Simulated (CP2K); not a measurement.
**CaHg2 under changes of volume**

One of the cells (30.284 Å³/atom); the others are scaled copies at fixed shape and fractional positions:

```xyz
3
Lattice="5.4058 0.0000 0.0000 -2.7029 4.6816 0.0000 0.0000 0.0000 3.5899" Properties=species:S:1:pos:R:3 pbc="T T T"
Hg    0.0000    3.1210    0.1909
Hg    2.7029    1.5605    3.3990
Ca    0.0000    0.0000    0.0000
```

The cell comes from a database or a generator and needn't be the stable form of this composition.

```yaml
Program: CP2K 2026.2
Functional: PBE
Potentials_or_basis: POTENTIAL_UZH Hg GTH-PBE-q12, Ca GTH-PBE-q10; TZVP-MOLOPT-PBE-GTH basis
Density_cutoff: 6123 eV
k_mesh: 6 × 6 × 8
Occupations: fermi-dirac, width 0.05 eV
Spin: no spin polarisation
```

| volume (Å³/atom) | energy over the lowest point (meV/atom) | pressure (GPa) | largest force (eV/Å) |
| --- | --- | --- | --- |
| 28.467 | ? | ? | ? |
| 29.072 | 8.39 | 1.6 | 0.066 |
| 29.678 | 3.44 | 1.0 | 0.056 |
| 30.284 | 0.73 | 0.4 | 0.046 |
| 30.889 | 0.00 | -0.1 | 0.038 |
| 31.495 | 1.01 | -0.5 | 0.030 |
| 32.101 | 3.60 | -0.9 | 0.023 |

Task: What does the run at 28.467 Å³/atom give?

Result: Energy over the lowest point 15.94 meV/atom; pressure 2.4 GPa; largest force 0.078 eV/Å.

Worked out: A Birch-Murnaghan fit of order 3 (a polynomial in V^(-2/3)) to the other rows has its minimum at 30.83 Å³/atom with B0 = V·E''(V) = 24 GPa and B' = 5.1 at fixed shape and positions, which overstates the stiffness. It gives 15.83 meV/atom at 28.467 Å³/atom, against the run's 15.94, and -dE/dV = 2.3 GPa, against 2.4.

Energies are extrapolated to zero smearing.

Caveats: the basis of atomic orbitals isn't converged, which shifts pressures, moduli and gaps.

Time and hardware: 7 timed runs behind this (PBE single point; inputs of 3 atoms) took 57 to 69 s of wall time each (median 59 s), on one thread of AMD EPYC 7R43 (Zen 3). Launch command: `OMP_NUM_THREADS=1 cp2k.psmp -i cahg2_eos.inp -o cahg2_eos.out`. The hosts were shared, so the times are rough.
